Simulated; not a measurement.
PdPt: rattling a relaxed structure

The structure comes from a generated guess, relaxed at this level; another structure or a mixture of phases may lie lower.

Theory: DFT PBE, scalar-relativistic, plane waves, PAW. Cutoff 420 eV; k points 24×24×12 on the computed 2-atom cell (Γ-centred); Gaussian smearing, width 0.10 eV; no spin polarisation.

The cell below (2 atoms, space group P-6m2 (No. 187)) is relaxed within its symmetry.

```
Pd Pt
1.0
     2.76048    0.00000    0.00000
    -1.38024    2.39064    0.00000
     0.00000    0.00000    4.70347
Pd Pt
1 1
Direct
  0.00000 0.00000 0.00000
  0.66667 0.33333 0.50000
```

For the test a repeat of it with 8 atoms (edges 4.70, 5.52, 5.52 Å) was strained at random (σ = 1.5 % a component), the atoms were moved at random (σ = 0.05 Å), and all was relaxed again on a coarse 6×6×6 mesh (in the run’s order of axes) with 0.20 eV smearing, with no symmetry imposed.

Spin–orbit coupling, which can matter for Pt, is left out.

Task: What happens?

Result: It returns, within 1 meV/atom of the unmoved cell on that mesh and with the same symmetry when read at 0.1 Å (Amm2 at 0.01 Å, so small strains and shifts remain). No instability shows in this cell; modes of other wave vectors, which need another repeat, aren't tested. Another cell of PdPt relaxed alike, in R-3m (a Materials Project cell), lies 44 meV/atom lower, so this cell isn't the stable form at this level.

Wall times, where recorded: PBE single point (8 atoms), 9.3 s; PBE cell relaxation (3 runs, 2 to 8 atoms), 67 s to 4.5 min each. They ran on one thread of Intel Xeon 6975P-C (Granite Rapids). Launch command: `dft run input.yaml --threads 1 --pin off --max-ram 2560MiB --backend cpu --events-out ev --progress --plain --runs-dir out`. Each time covers all that its run computed. The hosts were shared with other jobs. The program was a development build.
